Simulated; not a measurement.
Rb3Sb (Fm-3m) from a database structure, relaxed with r2SCAN, was run in a PAW code under altered settings. All numbers are computed, without spin polarisation but where a row says otherwise.

```xyz
4
Lattice="0.0000 4.4179 4.4179 4.4179 0.0000 4.4179 4.4179 4.4179 0.0000" Properties=species:S:1:pos:R:3 pbc="T T T"
Rb    0.0000    0.0000    0.0000
Rb    6.6269    6.6269    6.6269
Rb    2.2090    2.2090    2.2090
Sb    4.4179    4.4179    4.4179
```

The base run's other keys:
```yaml
kpoints:
  mp_grid: { grid: [2, 2, 2] }
hamiltonian:
  xc: hse06
scf:
  occupations: { method: fixed }
  n_extra_bands: 5
```

It takes 13 iterations with 3383 plane waves at 420 eV and 3 k points, and leaves a mean stress of +0.10 GPa. The gap over this mesh is 1.108 eV. It ran on 4 threads of Arm Neoverse N1, with other jobs on the host.

Outcomes, with energy and stress as changes against the base:
```csv
setting,outcome,ΔF (meV/atom),Δ mean stress (GPa),gap on the mesh (eV),iterations,wall time
"PBE hybrid, exx coeff 0.4, omega 0.3 1/Å",converged,–,-0.1,1.247,13,11 s
"PBE hybrid, exx coeff 0.3, omega 0.1 1/Å",converged,–,-0.1,1.608,13,11 s
"PBE hybrid, exx coeff 0.3, omega 0.3 1/Å",converged,–,0.0,1.039,13,11 s
scf.occupations: fermi_dirac 0.05,converged,0.0,0.0,1.108,13,11 s
```
A dash marks a value that wasn't obtained or can't be compared. Stress is positive in compression. The base took 11 s. The base's mesh is coarse for a hybrid, so its own values aren't converged.

- PBE hybrid, exx coeff 0.4, omega 0.3 1/Å. That is 40 % exact exchange, screened with ω = 0.3 1/Å, against HSE06's 25 % screened at 0.208 1/Å. The mean stress moves by -0.1 GPa and the gap on the mesh by +0.139 eV (to 1.247). Totals of different functionals aren't comparable.
- PBE hybrid, exx coeff 0.3, omega 0.1 1/Å. That is 30 % exact exchange, screened with ω = 0.1 1/Å, against HSE06's 25 % screened at 0.208 1/Å. The mean stress moves by -0.1 GPa and the gap on the mesh by +0.501 eV (to 1.608). Totals of different functionals aren't comparable. The program warns that on this mesh the truncation of the exchange isn't bounded, so part of the change can be an error of the mesh.
- PBE hybrid, exx coeff 0.3, omega 0.3 1/Å. That is 30 % exact exchange, screened with ω = 0.3 1/Å, against HSE06's 25 % screened at 0.208 1/Å. The mean stress moves by 0.0 GPa and the gap on the mesh by -0.069 eV (to 1.039). Totals of different functionals aren't comparable.

Within 1 meV an atom, 0.1 GPa and 0.005 eV of the base stay: scf.occupations: fermi_dirac 0.05.

No spin-orbit coupling is included; it can move band edges with weight on the heavy atoms by tenths of an eV.

The program warns that its thresholds are loose for a hybrid's stress.

The meshes of the hybrids are coarse, so their gaps aren't converged to the digits shown.
